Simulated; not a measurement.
# H₂O on several surfaces: where does it stick?

Plane-wave DFT, PBE+D3(BJ), scalar-relativistic PAW potentials, cutoff 420 eV, no spin-orbit coupling; no spin polarisation. One H₂O on the relaxed slab of each surface, relaxed from 2 to 3 starts; the lowest end is kept. E_ads counts from the clean slab and the free molecule, negative is bound, no zero-point or thermal terms.

| surface | area per molecule (Å²) | slab thickness (Å) |
| --- | --- | --- |
| TiO₂ (I4_1/amd)(101), top plane O | 39 | 5.9 |
| W (Im-3m)(110), top plane W | 28 | 4.5 |
| Ir (Fm-3m)(111), top plane Ir | 26 | 4.4 |
| WSe₂ (P6_3/mmc)(001), top plane Se | 37 | 9.8 |

**Question.** Order the surfaces by binding, and say what becomes of the molecule.

**Answer.**
| surface | E_ads (eV) | ends as | lowest atom over the slab (Å) |
| --- | --- | --- | --- |
| TiO₂ (I4_1/amd)(101), top plane O | -0.97 | one piece | 1.10 |
| W (Im-3m)(110), top plane W | -0.75 | one piece | 2.32 |
| Ir (Fm-3m)(111), top plane Ir | -0.51 | one piece | 2.35 |
| WSe₂ (P6_3/mmc)(001), top plane Se | -0.17 | one piece | 2.42 |

**Question.** What does that mean for selective growth or etching at 400 K?

**Answer.** Where it stays in one piece the residence time is τ = 10⁻¹³ s × exp(−E_ads/k_BT): TiO₂ (I4_1/amd)(101), top plane O 10^-1 s, W (Im-3m)(110), top plane W 10^-4 s, Ir (Fm-3m)(111), top plane Ir 10^-7 s, WSe₂ (P6_3/mmc)(001), top plane Se 10^-11 s. The spread of 0.80 eV between the strongest and the weakest surface is 23 k_BT, which favours TiO₂ (I4_1/amd)(101), top plane O. Selectivity in a process also hangs on barriers, coverage, defects and the groups that really cover the surface; few starts were tried, so lower ends can exist.

Spin-orbit coupling, left out, matters for the members with heavy elements. Slabs are thin, meshes coarse (errors of a tenth or two of an eV), and their faces ideal or simply closed, not reconstructed as in a reactor.

Cost: about 530 core-minutes for the runs cited, on Intel Xeon Platinum 8259CL (Skylake/Cascade Lake), Arm Neoverse V1 (shared hosts).